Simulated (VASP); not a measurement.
# TiS3 (P2_1/m) in VASP: settings compared

One crystal, TiS3, is run at these levels: LDA+U, PBEsol; tasks: single point, relaxation of cell and atoms.

All numbers are computed with VASP 6.6.1; they aren't measurements. Logs are shortened: lines on timing, memory, paths and dates and some standing lists are left out, and cuts for length are marked.

**1. The structure**

Symmetry: P2_1/m, No. 11, monoclinic system. Conventional cell: a = 4.948 Å, b = 3.379 Å, c = 8.748 Å, α = 90.00°, β = 97.62°, γ = 90.00°. Around Ti (site symmetry m) lie 8 S at 2.44 to 2.64 Å. S (site symmetry m) is surrounded by 1 S at 2.12 Å. Around S (site symmetry m) lie 4 Ti at 2.44 to 2.64 Å. Around S (site symmetry m) lie 1 S at 2.12 Å.

**2. Single point, LDA+U**

Input file INCAR:

```
  ALGO = Fast
  EDIFF = 1E-6
  ENCUT = 520
  GGA = CA
  ISIF = 2
  ISMEAR = -1
  LASPH = T
  LCHARG = F
  LDAU = T
  LDAUJ = 0 0
  LDAUL = 2 -1
  LDAUPRINT = 1
  LDAUTYPE = 2
  LDAUU = 8 0
  LMAXMIX = 4
  LREAL = F
  LWAVE = F
  NELM = 60
  PREC = Accurate
  SIGMA = 0.05
```

Input file KPOINTS:

```
k-points
0
Gamma
  5 6 3
```

Input file POSCAR:

```
TiS3
1.0
    4.9476000000      0.0000000000      0.0000000000
    0.0000000000      3.3787000000      0.0000000000
   -1.1595383790      0.0000000000      8.6707107643
Ti S
2 6
Direct
    0.7128000000      0.7500000000      0.8490000000
    0.2872000000      0.2500000000      0.1510000000
    0.1117000000      0.7500000000      0.3270000000
    0.8883000000      0.2500000000      0.6730000000
    0.2399000000      0.7500000000      0.9486000000
    0.7601000000      0.2500000000      0.0514000000
    0.5386000000      0.7500000000      0.3236000000
    0.4614000000      0.2500000000      0.6764000000
```

Potentials or basis: VASP PAW LDA potentials, release 64 (Ti_sv, S).

Started as:

```console
$ cat potpaw_LDA.64/Ti_sv/POTCAR potpaw_LDA.64/S/POTCAR > POTCAR
$ mpirun -np 1 vasp_std > vasp.out
```

OUTCAR:

```text
EDIFF = 1E-6
   ENCUT = 520
   GGA = CA
   ISIF = 2
   ISMEAR = -1
   LASPH = T
   LREAL = F
   NELM = 60
   PREC = Accurate

 ion  position               nearest neighbor table
   1  0.713  0.750  0.849-   6 2.44   6 2.44   8 2.49   8 2.49   4 2.52   4 2.52   5 2.60   5 2.64

   2  0.287  0.250  0.151-   5 2.44   5 2.44   7 2.49   7 2.49   3 2.52   3 2.52   6 2.60   6 2.64

   3  0.112  0.750  0.327-   7 2.12   2 2.52   2 2.52
   4  0.888  0.250  0.673-   8 2.12   1 2.52   1 2.52
   5  0.240  0.750  0.949-   2 2.44   2 2.44   1 2.60   1 2.64
   6  0.760  0.250  0.051-   1 2.44   1 2.44   2 2.60   2 2.64
   7  0.539  0.750  0.324-   3 2.12   2 2.49   2 2.49
   8  0.461  0.250  0.676-   4 2.12   1 2.49   1 2.49

  LATTYP: Found a simple monoclinic cell.
 ALAT       =     4.9476000000
 B/A-ratio  =     0.6828967580
 C/A-ratio  =     1.7681097906
 COS(beta)  =    -0.1325504840

  Lattice vectors:

 A1 = (   4.9476000000,   0.0000000000,   0.0000000000)
 A2 = (   0.0000000000,   3.3787000000,   0.0000000000)
 A3 = (  -1.1595383790,   0.0000000000,   8.6707107643)

Analysis of symmetry for initial positions (statically):
=====================================================================
 Subroutine PRICEL returns:
 Original cell was already a primitive cell.

 Routine SETGRP: Setting up the symmetry group for a
 simple monoclinic supercell.

 Subroutine GETGRP returns: Found  4 space group operations
 (whereof  2 operations were pure point group operations)
 out of a pool of  4 trial point group operations.

The static configuration has the point symmetry S_2 .
 The point group associated with its full space group is C_2h.

Analysis of symmetry for dynamics (positions and initial velocities):
=====================================================================
 Subroutine PRICEL returns:
 Original cell was already a primitive cell.

[... 213 lines left out ...]
  0.0000 -0.0000  0.0006  0.1753 -0.0049
  0.0000 -0.0000 -0.0369 -0.0049  0.1198

 occupancies and eigenvectors

  o =  0.0555  v =  0.0000 -0.0000 -0.8668 -0.0158 -0.4984  0.0000  0.0000  0.0000  0.0000  0.0000      0.0000  0.0000  0.0000  0.0000  0.0000  0.0000  0.0000  0.0000  0.0000  0.0000
  o =  0.0555  v =  0.0000  0.0000  0.0000  0.0000  0.0000  0.0000 -0.0000 -0.8668 -0.0158 -0.4984      0.0000  0.0000  0.0000  0.0000  0.0000  0.0000  0.0000  0.0000  0.0000  0.0000
  o =  0.1404  v =  0.0000 -0.0000 -0.4960  0.1302  0.8585  0.0000  0.0000  0.0000  0.0000  0.0000      0.0000  0.0000  0.0000  0.0000  0.0000  0.0000  0.0000  0.0000  0.0000  0.0000
  o =  0.1404  v =  0.0000  0.0000  0.0000  0.0000  0.0000  0.0000 -0.0000 -0.4960  0.1302  0.8585      0.0000  0.0000  0.0000  0.0000  0.0000  0.0000  0.0000  0.0000  0.0000  0.0000
  o =  0.1759  v =  0.0000  0.0000  0.0000  0.0000  0.0000  0.0000 -0.0000 -0.0513 -0.9914  0.1207      0.0000  0.0000  0.0000  0.0000  0.0000  0.0000  0.0000  0.0000  0.0000  0.0000
  o =  0.1759  v =  0.0000 -0.0000 -0.0513 -0.9914  0.1207  0.0000  0.0000  0.0000  0.0000  0.0000      0.0000  0.0000  0.0000  0.0000  0.0000  0.0000  0.0000  0.0000  0.0000  0.0000
  o =  0.2029  v =  0.0000  0.0000  0.0000  0.0000  0.0000 -0.9868  0.1622 -0.0000  0.0000  0.0000      0.0000  0.0000  0.0000  0.0000  0.0000  0.0000  0.0000  0.0000  0.0000  0.0000
  o =  0.2029  v = -0.9868  0.1622 -0.0000  0.0000  0.0000  0.0000  0.0000  0.0000  0.0000  0.0000      0.0000  0.0000  0.0000  0.0000  0.0000  0.0000  0.0000  0.0000  0.0000  0.0000
  o =  0.2311  v = -0.1622 -0.9868  0.0000 -0.0000 -0.0000  0.0000  0.0000  0.0000  0.0000  0.0000      0.0000  0.0000  0.0000  0.0000  0.0000  0.0000  0.0000  0.0000  0.0000  0.0000
  o =  0.2311  v =  0.0000  0.0000  0.0000  0.0000  0.0000 -0.1622 -0.9868  0.0000 -0.0000 -0.0000      0.0000  0.0000  0.0000  0.0000  0.0000  0.0000  0.0000  0.0000  0.0000  0.0000

 number of electron      60.0000004 magnetization

 Free energy of the ion-electron system (eV)
  ---------------------------------------------------
  ext. energy  EPLUGINS =         0.00000000
  ---------------------------------------------------
  free energy    TOTEN  =       -42.35191777 eV

  energy without entropy =      -42.35188353  energy(sigma->0) =      -42.35190065

 E-fermi :   6.4901     XC(G=0): -10.6383

 val. band max:        6.1207276319   @ k =   0.0000   0.0000   0.0000
 cond. band min:       6.8723128612   @ k =   0.4000   0.0000   0.3333
 fundamental gap:      0.7515852293
 Fermi energy:         6.4901345320

 k-point     1 :       0.0000    0.0000    0.0000
  band No.  band energies     occupation
      1     -52.6183      2.00000
      2     -52.6169      2.00000
      3     -29.2666      2.00000
      4     -29.2530      2.00000
      5     -29.1725      2.00000
      6     -29.1690      2.00000
[... 925 lines left out ...]
     35       8.9675      0.00000
     36       9.5299      0.00000

 [... further k-points ...]

------------------------ aborting loop because EDIFF is reached ----------------------------------------

  FORCE on cell =-STRESS in cart. coord.  units (eV):
  Direction    XX          YY          ZZ          XY          YZ          ZX
  --------------------------------------------------------------------------------------
  -------------------------------------------------------------------------------------
  Total       -2.9868842      3.1374716      1.9081377      0.0000000      0.0000000      0.4782027
  in kB      -33.0164254     34.6809892     21.0921755      0.0000000      0.0000000      5.2859574
  external PRESSURE =       7.5855798 kB  Pullay stress =       0.0000000 kB

 VOLUME and BASIS-vectors are now :
 -----------------------------------------------------------------------------
  energy-cutoff  :      520.00
  volume of cell :      144.94
      direct lattice vectors                 reciprocal lattice vectors
     4.947600000  0.000000000  0.000000000     0.202118199  0.000000000  0.027029365
     0.000000000  3.378700000  0.000000000     0.000000000  0.295971823  0.000000000
    -1.159538379  0.000000000  8.670710764     0.000000000  0.000000000  0.115330799

 POSITION                                       TOTAL-FORCE (eV/Angst)
 -----------------------------------------------------------------------------------
      2.54220      2.53402      7.36143         0.201754      0.000000     -0.497792
      1.24586      0.84467      1.30928        -0.201754      0.000000      0.497792
      0.17348      2.53402      2.83532         0.849910      0.000000     -0.008509
      3.61458      0.84467      5.83539        -0.849910     -0.000000      0.008509
      0.08699      2.53402      8.22504        -0.152048      0.000000     -0.236235
      3.70107      0.84467      0.44567         0.152048      0.000000      0.236235
      2.28955      2.53402      2.80584        -0.699942      0.000000      0.155328
      1.49851      0.84467      5.86487         0.699942     -0.000000     -0.155328
 -----------------------------------------------------------------------------------
    total drift:                               -0.000000      0.000000      0.000000

  FREE ENERGIE OF THE ION-ELECTRON SYSTEM (eV)
  ---------------------------------------------------
  free  energy   TOTEN  =       -42.3519177694 eV

  energy  without entropy=      -42.3518835257  energy(sigma->0) =      -42.35190065
```

stdout:

```text
POSCAR found type information on POSCAR TiS
 POSCAR found :  2 types and       8 ions
 scaLAPACK will be used
 LDA part: xc-table for (Slater(with rela. corr.)+CA(PZ))
 , standard interpolation
 POSCAR, INCAR and KPOINTS ok, starting setup
 FFT: planning ... GRIDC
 FFT: planning ... GRID_SOFT
 FFT: planning ... GRID
 WAVECAR not read
 entering main loop
WARNING in EDDRMM: call to ZHEGV failed, returncode =   8  4      9
WARNING in EDDRMM: call to ZHEGV failed, returncode =   6  3     25
WARNING in EDDRMM: call to ZHEGV failed, returncode =   6  3     25
WARNING in EDDRMM: call to ZHEGV failed, returncode =   6  3     14
```

Run time: 3.9 min. Hardware: 1 thread of Intel Xeon 6975P-C (Granite Rapids), shared host; peak memory 0.28 GiB.

What came out:

```yaml
Free_energy: -42.3519 eV
Pressure: 0.8 GPa
Largest_force: 0.850 eV/Å
Band_gap_on_the_k_mesh: 0.75 eV, indirect (least direct gap 0.94 eV)
```

Forces on the atoms (eV/Å):
```
Ti   0.202  0.000 -0.498
Ti  -0.202  0.000  0.498
S    0.850  0.000 -0.009
S   -0.850  0.000  0.009
S   -0.152  0.000 -0.236
S    0.152  0.000  0.236
S   -0.700  0.000  0.155
S    0.700  0.000 -0.155
```

Eigenvalues of the final occupation matrices:
```csv
site,spin,trace,eigenvalues
site 1 d,1,0.81,0.06 0.14 0.18 0.20 0.23
site 1 d,2,0.81,0.06 0.14 0.18 0.20 0.23
site 2 d,1,0.81,0.06 0.14 0.18 0.20 0.23
site 2 d,2,0.81,0.06 0.14 0.18 0.20 0.23
```

Caveat: an odd mesh through Γ misses points on the zone boundary, where band edges often lie.

**3. Relaxation of cell and atoms, PBEsol**

Input file INCAR:

```
SYSTEM = TiS3
PREC = Accurate
ENCUT = 600
EDIFF = 1E-6
ISMEAR = -1
SIGMA = 0.05
LREAL = .FALSE.
LASPH = .TRUE.
NELM = 80
ALGO = Normal
ISIF = 3
LWAVE = .FALSE.
LCHARG = .FALSE.
GGA = PS
IBRION = 2
NSW = 60
EDIFFG = -0.01
PSTRESS = 0
```

Input file KPOINTS:

```
regular mesh
0
G
  5 6 3
  0 0 0
```

POSCAR is that of step 2.

Potentials or basis: VASP PAW PBE potentials, release 64 (Ti_sv, S).

Started as:

```console
$ cat potpaw_PBE.64/Ti_sv/POTCAR potpaw_PBE.64/S/POTCAR > POTCAR
$ mpirun -np 1 vasp_std > vasp.out
```

OUTCAR:

```text
SYSTEM = TiS3
   PREC = Accurate
   ENCUT = 600
   EDIFF = 1E-6
   ISMEAR = -1
   LREAL = .FALSE.
   LASPH = .TRUE.
   NELM = 80
   ISIF = 3
   GGA = PS
   IBRION = 2
   NSW = 60
   EDIFFG = -0.01
   PSTRESS = 0

 ion  position               nearest neighbor table
   1  0.713  0.750  0.849-   6 2.44   6 2.44   8 2.49   8 2.49   4 2.52   4 2.52   5 2.60   5 2.64

   2  0.287  0.250  0.151-   5 2.44   5 2.44   7 2.49   7 2.49   3 2.52   3 2.52   6 2.60   6 2.64

   3  0.112  0.750  0.327-   7 2.12   2 2.52   2 2.52
   4  0.888  0.250  0.673-   8 2.12   1 2.52   1 2.52
   5  0.240  0.750  0.949-   2 2.44   2 2.44   1 2.60   1 2.64
   6  0.760  0.250  0.051-   1 2.44   1 2.44   2 2.60   2 2.64
   7  0.539  0.750  0.324-   3 2.12   2 2.49   2 2.49
   8  0.461  0.250  0.676-   4 2.12   1 2.49   1 2.49

  LATTYP: Found a simple monoclinic cell.
 ALAT       =     4.9476000000
 B/A-ratio  =     0.6828967580
 C/A-ratio  =     1.7681097906
 COS(beta)  =    -0.1325504840

  Lattice vectors:

 A1 = (   4.9476000000,   0.0000000000,   0.0000000000)
 A2 = (   0.0000000000,   3.3787000000,   0.0000000000)
 A3 = (  -1.1595383790,   0.0000000000,   8.6707107643)

Analysis of symmetry for initial positions (statically):
=====================================================================
 Subroutine PRICEL returns:
 Original cell was already a primitive cell.

 Routine SETGRP: Setting up the symmetry group for a
 simple monoclinic supercell.

 Subroutine GETGRP returns: Found  4 space group operations
 (whereof  2 operations were pure point group operations)
 out of a pool of  4 trial point group operations.

The static configuration has the point symmetry S_2 .
 The point group associated with its full space group is C_2h.

Analysis of symmetry for dynamics (positions and initial velocities):
=====================================================================
 Subroutine PRICEL returns:
 Original cell was already a primitive cell.

 Routine SETGRP: Setting up the symmetry group for a
[... 163 lines left out ...]
  ext. energy  EPLUGINS =         0.00000000
  ---------------------------------------------------
  free energy    TOTEN  =       -51.35654766 eV

  energy without entropy =      -51.35413297  energy(sigma->0) =      -51.35534031

------------------------ aborting loop because EDIFF is reached ----------------------------------------

  FORCE on cell =-STRESS in cart. coord.  units (eV):
  Direction    XX          YY          ZZ          XY          YZ          ZX
  --------------------------------------------------------------------------------------
  -------------------------------------------------------------------------------------
  Total       -5.5619817     -1.1804451     -0.7937716      0.0000000      0.0000000      0.4431865
  in kB      -61.4810426    -13.0484065     -8.7741941      0.0000000      0.0000000      4.8988962
  external PRESSURE =     -27.7678810 kB  Pullay stress =       0.0000000 kB
[... 107 lines left out ...]
  FREE ENERGIE OF THE ION-ELECTRON SYSTEM (eV)
  ---------------------------------------------------
  free  energy   TOTEN  =       -51.4622581046 eV

  energy  without entropy=      -51.4588402639  energy(sigma->0) =      -51.46054918

[... ionic steps 4 to 17 ...]

--------------------------------------- Ionic step       18  -------------------------------------------

 number of electron      59.9999998 magnetization

------------------------ aborting loop because EDIFF is reached ----------------------------------------
[... 79 lines left out ...]
--------------------------------------- Ionic step       20  -------------------------------------------

 number of electron      59.9999997 magnetization

 Free energy of the ion-electron system (eV)
  ---------------------------------------------------
  ext. energy  EPLUGINS =         0.00000000
  ---------------------------------------------------
  free energy    TOTEN  =       -51.47366836 eV

  energy without entropy =      -51.46988527  energy(sigma->0) =      -51.47177682

 E-fermi :   6.0464     XC(G=0): -10.4265

 val. band max:        5.9159588655   @ k =   0.0000   0.0000   0.0000
 cond. band min:       6.1089842876   @ k =   0.0000   0.0000   0.3333
 fundamental gap:      0.1930254221
 Fermi energy:         6.0463924783

 k-point     1 :       0.0000    0.0000    0.0000
  band No.  band energies     occupation
      1     -50.9282      2.00000
      2     -50.9267      2.00000
      3     -27.4008      2.00000
      4     -27.3839      2.00000
      5     -27.3299      2.00000
      6     -27.3259      2.00000
[... 925 lines left out ...]
     35       8.3482      0.00000
     36       8.4880      0.00000

 [... further k-points ...]

------------------------ aborting loop because EDIFF is reached ----------------------------------------

  FORCE on cell =-STRESS in cart. coord.  units (eV):
  Direction    XX          YY          ZZ          XY          YZ          ZX
  --------------------------------------------------------------------------------------
  -------------------------------------------------------------------------------------
  Total        0.0025957     -0.0139651     -0.0297437      0.0000000      0.0000000     -0.0073225
  in kB        0.0286564     -0.1541753     -0.3283716      0.0000000      0.0000000     -0.0808410
  external PRESSURE =      -0.1512968 kB  Pullay stress =       0.0000000 kB
[... 23 lines left out ...]
  FREE ENERGIE OF THE ION-ELECTRON SYSTEM (eV)
  ---------------------------------------------------
  free  energy   TOTEN  =       -51.4736683630 eV

  energy  without entropy=      -51.4698852721  energy(sigma->0) =      -51.47177682

 reached required accuracy - stopping structural energy minimisation
```

Run time: 19 min. Hardware: 1 thread of Intel Xeon 6975P-C (Granite Rapids), shared host; peak memory 0.38 GiB.

Results:

| Quantity | Value |
| --- | --- |
| Free energy | -51.4737 eV |
| Relaxed volume | 18.14 Å³/atom |
| Relaxed cell | a = 4.899 Å, b = 3.371 Å, c = 8.857 Å, α = 90.00°, β = 97.22°, γ = 90.00° |
| Space group after relaxing (to 0.05 Å) | P2_1/m (No. 11) |
| Energy gained by relaxing | 14.6 meV/atom |
| Ionic steps | 20 |
| Pressure after relaxing | 0.0 GPa |
| Largest force after relaxing | 0.008 eV/Å |
| Band gap on the k mesh | 0.19 eV, indirect (least direct gap 0.21 eV) |

Forces on the atoms (eV/Å):
```
Ti  -0.003  0.000 -0.006
Ti   0.003  0.000  0.006
S    0.001  0.000 -0.008
S   -0.001  0.000  0.008
S    0.000  0.000 -0.005
S    0.000  0.000  0.005
S   -0.006  0.000  0.002
S    0.006  0.000 -0.002
```

Step by step:
```tsv
step	energy change (eV)	largest force (eV/Å)	pressure (GPa)	volume (Å³)
1	0.0000	1.2071	-2.78	144.94
2	0.1381	2.1468	6.37	138.42
3	-0.1057	0.2699	0.53	142.17
4	-0.1058	0.2630	0.60	142.12
5	-0.1135	0.0812	0.07	143.17
6	-0.1136	0.0885	-0.05	143.36
7	-0.1145	0.0408	0.01	143.39
8	-0.1145	0.0444	0.03	143.40
9	-0.1149	0.0324	0.13	143.46
10	-0.1149	0.0389	0.15	143.48
11	-0.1152	0.0352	0.05	143.69
12	-0.1153	0.0466	-0.08	143.97
13	-0.1156	0.0426	-0.06	144.07
14	-0.1164	0.0307	-0.06	144.40
15	-0.1170	0.0195	-0.04	145.06
16	-0.1170	0.0220	-0.04	145.14
17	-0.1169	0.0504	0.12	145.06
18	-0.1171	0.0153	0.02	145.10
19	-0.1171	0.0221	-0.03	145.14
20	-0.1171	0.0081	-0.02	145.12
```

Final structure:
```yaml
crystal:
  lattice:
    - [4.89889, 0.00000, 0.01004]
    - [0.00000, 3.37127, 0.00000]
    - [-1.13054, 0.00000, 8.78485]
  atoms:
    - { symbol: Ti, position: [0.71560, 0.75000, 0.84835] }
    - { symbol: Ti, position: [0.28440, 0.25000, 0.15165] }
    - { symbol: S, position: [0.11622, 0.75000, 0.32152] }
    - { symbol: S, position: [0.88378, 0.25000, 0.67848] }
    - { symbol: S, position: [0.23836, 0.75000, 0.94990] }
    - { symbol: S, position: [0.76164, 0.25000, 0.05010] }
    - { symbol: S, position: [0.53273, 0.75000, 0.31934] }
    - { symbol: S, position: [0.46727, 0.25000, 0.68066] }
```

Caveat: the PAW data sets were made with another functional, which shifts forces and pressure a little; an odd mesh through Γ misses points on the zone boundary, where band edges often lie; this functional lacks dispersion, which binds the layers, so the pressure and a relaxed spacing across them are unreliable.

(Part 1 of 2 ends here.)
